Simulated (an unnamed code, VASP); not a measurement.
# LiH in VASP and in the unnamed code

The input INCAR:

```
PREC = Accurate ; ENCUT = 600
EDIFF = 1E-6 ; ISMEAR = 0
SIGMA = 0.02 ; LREAL = False
LASPH = True ; NELM = 80
ALGO = Normal ; ISIF = 3
LWAVE = False ; LCHARG = False
GGA = PE ; IBRION = 2
NSW = 80 ; EDIFFG = -0.01
```

KPOINTS

```
Automatic mesh
0
Gamma
  12 12 12
```

POSCAR

```
LiH
1.0
    2.5073220994      0.0000000000      0.0000000000
    0.0000000000      2.5073220994      0.0000000000
    0.0000000000      0.0000000000      2.5073220994
Li H
1 1
Direct
    0.0000000000      0.0000000000      0.0000000000
    0.5000000000      0.5000000000      0.5000000000
```

Input for the unnamed code:

```yaml
crystal:
  lattice:
    - [2.5073220994, 0.0, 0.0]
    - [0.0, 2.5073220994, 0.0]
    - [0.0, 0.0, 2.5073220994]
  atoms:
    - { symbol: Li, position: [0.0, 0.0, 0.0] }
    - { symbol: H, position: [0.5, 0.5, 0.5] }
basis:
  ecutwfc: 420
kpoints:
  mp_grid: { grid: [12, 12, 12] }
hamiltonian:
  xc: pbe
scf:
  occupations: { method: gaussian, width: 0.02 }
output:
  forces: true
  stress: true
  eigenvalues: true
relax:
  adjacent_minimum: "off"
  f_tol: 0.01
  max_steps: 60
  cell: { stress_tol: 0.1 }
```

Alike in both runs: task relaxation of cell and atoms; functional PBE; k mesh 12 × 12 × 12; occupations gaussian, width 0.02 eV; no spin polarisation.

|  | VASP | unnamed code |
| --- | --- | --- |
| version | VASP 6.6.1 | unnamed code |
| potentials or method | VASP PAW PBE potentials, release 64 (Li_sv, H) | scalar-relativistic, plane waves, PAW |
| plane-wave cutoff (eV) | 600 | 420 |
| valence electrons in the cell | 4 | 4 |

```csv
,VASP,unnamed code,unnamed code less VASP
"gap on the k mesh at the Fermi level, each at its own relaxed structure (eV)",0.73,0.71,-0.022
relaxed volume (Å³/atom),7.88,7.88,0.000
relaxed cell length with the largest relative difference (Å),2.507,2.507,0.0000
```

Caveats: the cutoff is under 1.25 times the usual one of these potentials, so pressure, stress and relaxed cells hold a basis-set (Pulay) error (VASP); the relaxation stopped at its first step, so nothing moved. A k mesh can miss the band edges.

How long it took:

- unnamed code: 1.7 s of wall time on 1 thread of an Arm Neoverse V1, started by `dft run input.yaml --threads 1 --pin off --max-ram 2560MiB --backend cpu --events-out ev --progress --plain --runs-dir out`.

Each run was timed once on a shared host, so it is rough. The unnamed code's time covers its whole relaxation, of 2 steps. The unnamed code was a development build.
